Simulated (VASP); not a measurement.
# AlPt (P2_13) in VASP: notebook, part 2 of 3

VASP 6.6.1. The steps go on from the part before.

**3. Relaxation of cell and atoms, PBE, target pressure 10 GPa, at which the enthalpy is minimised**

File INCAR:

```
SYSTEM = AlPt
  ALGO = Normal
  EDIFF = 1E-6
  EDIFFG = -0.01
  ENCUT = 600
  GGA = PE
  IBRION = 2
  ISIF = 3
  ISMEAR = -1
  LASPH = .TRUE.
  LCHARG = .FALSE.
  LREAL = .FALSE.
  LWAVE = .FALSE.
  NELM = 60
  NSW = 40
  PREC = Accurate
  PSTRESS = 100
  SIGMA = 0.05
```

File KPOINTS:

```
k-points
0
G
  5 5 5
  0 0 0
```

File POSCAR:

```
AlPt
1.0
    4.8789320700      0.0000000000      0.0000000000
    0.0000000000      4.8789320700      0.0000000000
    0.0000000000      0.0000000000      4.8789320700
Pt Al
4 4
Direct
    0.8449369400      0.6550630600      0.3449369400
    0.6550630600      0.3449369400      0.8449369400
    0.3449369400      0.8449369400      0.6550630600
    0.1550630600      0.1550630600      0.1550630600
    0.1559679000      0.3440321000      0.6559679000
    0.3440321000      0.6559679000      0.1559679000
    0.6559679000      0.1559679000      0.3440321000
    0.8440321000      0.8440321000      0.8440321000
```

Potentials or basis: VASP PAW PBE potentials, release 64 (Pt, Al).

On the command line:

```sh
$ cat potpaw_PBE.64/Pt/POTCAR potpaw_PBE.64/Al/POTCAR > POTCAR
$ mpirun -np 1 vasp_std > vasp.out
```

OUTCAR:

```text
SYSTEM = AlPt
   EDIFF = 1E-6
   EDIFFG = -0.01
   ENCUT = 600
   GGA = PE
   IBRION = 2
   ISIF = 3
   ISMEAR = -1
   LASPH = .TRUE.
   LREAL = .FALSE.
   NELM = 60
   NSW = 40
   PREC = Accurate
   PSTRESS = 100

 ion  position               nearest neighbor table
   1  0.845  0.655  0.345-   6 2.60   7 2.60   8 2.60   7 2.61   8 2.61   6 2.61   5 2.63   2 3.02
                             2 3.02   3 3.02   4 3.02   3 3.02   4 3.02
   2  0.655  0.345  0.845-   5 2.60   7 2.60   8 2.60   5 2.61   7 2.61   8 2.61   6 2.63   1 3.02
                             1 3.02   3 3.02   3 3.02   4 3.02   4 3.02
   3  0.345  0.845  0.655-   5 2.60   6 2.60   8 2.60   6 2.61   5 2.61   8 2.61   7 2.63   1 3.02
                             4 3.02   2 3.02   2 3.02   1 3.02   4 3.02
   4  0.155  0.155  0.155-   5 2.60   6 2.60   7 2.60   7 2.61   6 2.61   5 2.61   8 2.63   2 3.02
                             3 3.02   1 3.02   3 3.02   1 3.02   2 3.02
   5  0.156  0.344  0.656-   2 2.60   3 2.60   4 2.60   3 2.61   4 2.61   2 2.61   1 2.63   8 3.02
                             6 3.02   6 3.02   8 3.02   7 3.02   7 3.02
   6  0.344  0.656  0.156-   1 2.60   3 2.60   4 2.60   1 2.61   3 2.61   4 2.61   2 2.63   8 3.02
                             5 3.02   5 3.02   7 3.02   7 3.02   8 3.02
   7  0.656  0.156  0.344-   1 2.60   2 2.60   4 2.60   2 2.61   1 2.61   4 2.61   3 2.63   8 3.02
                             8 3.02   5 3.02   6 3.02   6 3.02   5 3.02
   8  0.844  0.844  0.844-   1 2.60   2 2.60   3 2.60   3 2.61   2 2.61   1 2.61   4 2.63   5 3.02
                             6 3.02   7 3.02   7 3.02   5 3.02   6 3.02

  LATTYP: Found a simple cubic cell.
 ALAT       =     4.8789320700

  Lattice vectors:

 A1 = (   4.8789320700,   0.0000000000,   0.0000000000)
 A2 = (   0.0000000000,   4.8789320700,   0.0000000000)
 A3 = (   0.0000000000,   0.0000000000,   4.8789320700)

Analysis of symmetry for initial positions (statically):
=====================================================================
 Subroutine PRICEL returns:
 Original cell was already a primitive cell.

 Routine SETGRP: Setting up the symmetry group for a
 simple cubic supercell.

 Subroutine GETGRP returns: Found 12 space group operations
 (whereof  3 operations were pure point group operations)
 out of a pool of 48 trial point group operations.

The static configuration has the point symmetry C_3 .
 The point group associated with its full space group is T   .

[... 127 lines left out ...]
   EFERMI_NEDOS =   21; number of points for ismear=-14 and -15
   IALGO  =     38    algorithm
   IMIX   =      4    mixing-type and parameters
     AMIX     =   0.40;   BMIX     =  1.00
     AMIX_MAG =   1.60;   BMIX_MAG =  1.00
  volume/ion in A,a.u.               =      14.52        97.97
  Fermi-wavevector in a.u.,A,eV,Ry     =   1.252423  2.366737 21.341614  1.568564
  Thomas-Fermi vector in A             =   2.386324
   LORBIT       =      0    0 simple, 1 ext, 2 COOP (PROOUT), +10 PAW based schemes
   GGA     = PE    functional components
   LHFCALC =     F    Hartree Fock is set to
   AEXX    =    0.0000 exact exchange contribution
   IVDW    =     0    specifies the selected vdW correction
   LEPSILON=     F    determine dielectric tensor
   LRPA    =     F    only Hartree local field effects (RPA)
 conjugate gradient relaxation of ions
 non-spin polarized calculation
  energy-cutoff  :      600.00
  volume of cell :      116.14
 maximum number of plane-waves:      3887
 NGX is ok and might be reduce to    40
   NGX = 19   NGY = 19   NGZ = 19

--------------------------------------- Ionic step        1  -------------------------------------------

 number of electron      52.0000008 magnetization

 Free energy of the ion-electron system (eV)
  ---------------------------------------------------
  ext. energy  EPLUGINS =         0.00000000
  ---------------------------------------------------
  free energy    TOTEN  =       -47.66422960 eV

  energy without entropy =      -47.65273470  energy(sigma->0) =      -47.65848215

------------------------ aborting loop because EDIFF is reached ----------------------------------------

  FORCE on cell =-STRESS in cart. coord.  units (eV):
  Direction    XX          YY          ZZ          XY          YZ          ZX
  --------------------------------------------------------------------------------------
  -------------------------------------------------------------------------------------
  Total        3.1663117      3.1663117      3.1663117     -0.0000000      0.0000000      0.0000000
  in kB       43.6807348     43.6807348     43.6807348     -0.0000000      0.0000000      0.0000000
  external PRESSURE =     -56.3192652 kB  Pullay stress =     100.0000000 kB
[... 207 lines left out ...]
--------------------------------------- Ionic step        6  -------------------------------------------

 number of electron      52.0000005 magnetization

 Free energy of the ion-electron system (eV)
  ---------------------------------------------------
  ext. energy  EPLUGINS =         0.00000000
  ---------------------------------------------------
  free energy    TOTEN  =       -47.53216014 eV

  energy without entropy =      -47.52148317  energy(sigma->0) =      -47.52682166

 E-fermi :  10.9488     XC(G=0): -12.2945

 val. band max:       10.8081571713   @ k =   0.2000   0.2000   0.2000
 cond. band min:      10.9945603839   @ k =   0.4000   0.4000   0.0000
 fundamental gap:      0.1864032126
 Fermi energy:        10.9487638485

 k-point     1 :       0.0000    0.0000    0.0000
  band No.  band energies     occupation
      1      -0.5193      2.00000
      2       3.8355      2.00000
      3       3.8355      2.00000
      4       3.8355      2.00000
      5       5.3154      2.00000
      6       5.3154      2.00000
[... 402 lines left out ...]
  energy  without entropy=      -47.5214831689  energy(sigma->0) =      -47.52682166

  enthalpy is  TOTEN    =       -40.4691052334 eV   P V=        7.0630549103

 reached required accuracy - stopping structural energy minimisation
```

CONTCAR:

```text
AlPt
   1.00000000000000
     4.8369068267800648    0.0000000000000000    0.0000000000000000
    -0.0000000000000000    4.8369068267800648    0.0000000000000000
    -0.0000000000000000   -0.0000000000000000    4.8369068267800648
  Pt              Al
     4     4
Direct
     0.8451000333841394    0.6548999666158606    0.3451000333841394
     0.6548999666158606    0.3451000333841394    0.8451000333841394
     0.3451000333841394    0.8451000333841394    0.6548999666158606
     0.1548999666158606    0.1548999666158606    0.1548999666158606
     0.1553469507651015    0.3446530492348985    0.6553469507651016
     0.3446530492348985    0.6553469507651016    0.1553469507651015
     0.6553469507651016    0.1553469507651015    0.3446530492348985
     0.8446530492348984    0.8446530492348984    0.8446530492348984

  0.00000000E+00  0.00000000E+00  0.00000000E+00
  0.00000000E+00  0.00000000E+00  0.00000000E+00
  0.00000000E+00  0.00000000E+00  0.00000000E+00
  0.00000000E+00  0.00000000E+00  0.00000000E+00
  0.00000000E+00  0.00000000E+00  0.00000000E+00
  0.00000000E+00  0.00000000E+00  0.00000000E+00
  0.00000000E+00  0.00000000E+00  0.00000000E+00
  0.00000000E+00  0.00000000E+00  0.00000000E+00
```

It took 5.2 min on 1 thread of AMD EPYC, shared host; peak memory 0.23 GiB.

What came out:

```yaml
Free_energy: -47.5322 eV
Relaxed_volume: 14.15 Å³/atom
Relaxed_cell: a = 4.837 Å, b = 4.837 Å, c = 4.837 Å, α = 90.00°, β = 90.00°, γ = 90.00°
Space_group_after_relaxing_to_0.05_Å: P2_13 (No. 198)
Energy_change_on_relaxing_the_enthalpy_is_what_falls: +16.5 meV/atom
Ionic_steps: 6
Pressure_after_relaxing: 10.0 GPa
Largest_force_after_relaxing: 0.006 eV/Å
Band_gap_on_the_k_mesh: none (metal or under the smearing width)
```

Forces in eV/Å, atoms in the order of the input:
```
Pt   0.004 -0.004  0.004
Pt  -0.004  0.004  0.004
Pt   0.004  0.004 -0.004
Pt  -0.004 -0.004 -0.004
Al   0.001 -0.001  0.001
Al  -0.001  0.001  0.001
Al   0.001  0.001 -0.001
Al  -0.001 -0.001 -0.001
```

Step by step:
```
step  energy change (eV)  largest force (eV/Å)  pressure (GPa)  volume (Å³)
   1              0.0000                0.0250            4.37       116.14
   2              0.6746                0.0900           22.73       107.77
   3              0.1282                0.0461            9.91       113.23
   4              0.1318                0.0466           10.02       113.17
   5              0.1318                0.0271           10.04       113.17
   6              0.1321                0.0061           10.04       113.16
```

Final structure:
```
Pt Al
1.0
     4.83691    0.00000    0.00000
     0.00000    4.83691    0.00000
     0.00000    0.00000    4.83691
Pt Al
4 4
Direct
  0.84510 0.65490 0.34510
  0.65490 0.34510 0.84510
  0.34510 0.84510 0.65490
  0.15490 0.15490 0.15490
  0.15535 0.34465 0.65535
  0.34465 0.65535 0.15535
  0.65535 0.15535 0.34465
  0.84465 0.84465 0.84465
```

Caveat: the cell is relaxed towards a set pressure, so the enthalpy falls and the energy may rise.

**4. Relaxation of cell and atoms, PBE, target pressure 20 GPa, at which the enthalpy is minimised**

INCAR: that of step 3 with these lines changed.

```diff
@@ -16,3 +16,3 @@
   PREC = Accurate
-  PSTRESS = 100
+  PSTRESS = 200
   SIGMA = 0.05
```

KPOINTS is that of step 3.

POSCAR is that of step 3.

On the command line:

```sh
$ cat potpaw_PBE.64/Pt/POTCAR potpaw_PBE.64/Al/POTCAR > POTCAR
$ mpirun -np 1 vasp_std > vasp.out
```

Run time: 7.9 min. Hardware: 1 thread of AMD EPYC, shared host; peak memory 0.23 GiB.

It converged, with:

```
Free energy                                            : -47.1297 eV
Relaxed volume                                         : 13.60 Å³/atom
Relaxed cell                                           : a = 4.774 Å, b = 4.774 Å, c = 4.774 Å, α = 90.00°, β = 90.00°, γ = 90.00°
Space group after relaxing (to 0.05 Å)                 : P2_13 (No. 198)
Energy change on relaxing (the enthalpy is what falls) : +66.8 meV/atom
Ionic steps                                            : 9
Pressure after relaxing                                : 20.0 GPa
Largest force after relaxing                           : 0.008 eV/Å
Band gap on the k mesh                                 : none (metal or under the smearing width)
```

Forces in eV/Å, atoms in the order of the input:
```
Pt   0.004 -0.004  0.004
Pt  -0.004  0.004  0.004
Pt   0.004  0.004 -0.004
Pt  -0.004 -0.004 -0.004
Al  -0.001  0.001 -0.001
Al   0.001 -0.001 -0.001
Al  -0.001 -0.001  0.001
Al   0.001  0.001  0.001
```

The path:
```
step  energy change (eV)  largest force (eV/Å)  pressure (GPa)  volume (Å³)
   1              0.0000                0.0250            4.37       116.14
   2              4.6685                0.2786           75.70        93.92
   3              0.4903                0.0854           19.07       109.19
   4              0.5274                0.0884           19.84       108.88
   5              0.5451                0.0898           20.22       108.74
   6              0.5131                0.0432           19.55       108.99
   7              0.5137                0.0441           19.57       108.98
   8              0.5289                0.0125           19.87       108.86
   9              0.5345                0.0077           19.97       108.81
```

Final structure:
```cif
data_structure
_symmetry_space_group_name_H-M 'P 1'
_symmetry_Int_Tables_number 1
_cell_length_a 4.7741
_cell_length_b 4.7741
_cell_length_c 4.7741
_cell_angle_alpha 90.000
_cell_angle_beta 90.000
_cell_angle_gamma 90.000
_cell_volume 108.81
loop_
_atom_site_label
_atom_site_type_symbol
_atom_site_fract_x
_atom_site_fract_y
_atom_site_fract_z
_atom_site_occupancy
Pt1 Pt 0.84508 0.65492 0.34508 1
Pt2 Pt 0.65492 0.34508 0.84508 1
Pt3 Pt 0.34508 0.84508 0.65492 1
Pt4 Pt 0.15492 0.15492 0.15492 1
Al1 Al 0.15503 0.34497 0.65503 1
Al2 Al 0.34497 0.65503 0.15503 1
Al3 Al 0.65503 0.15503 0.34497 1
Al4 Al 0.84497 0.84497 0.84497 1
```

Levels at points of the mesh, in eV from the Fermi level:
```csv
k point,band 23,band 24,band 25,band 26,band 27,band 28,band 29,band 30
"(0.00, 0.00, 0.00)",-1.88,-1.88,-0.23,-0.23,-0.23,4.43,4.43,4.43
```

Caveat: the cell is relaxed towards a set pressure, so the enthalpy falls and the energy may rise.

[end of part 2 of 3]
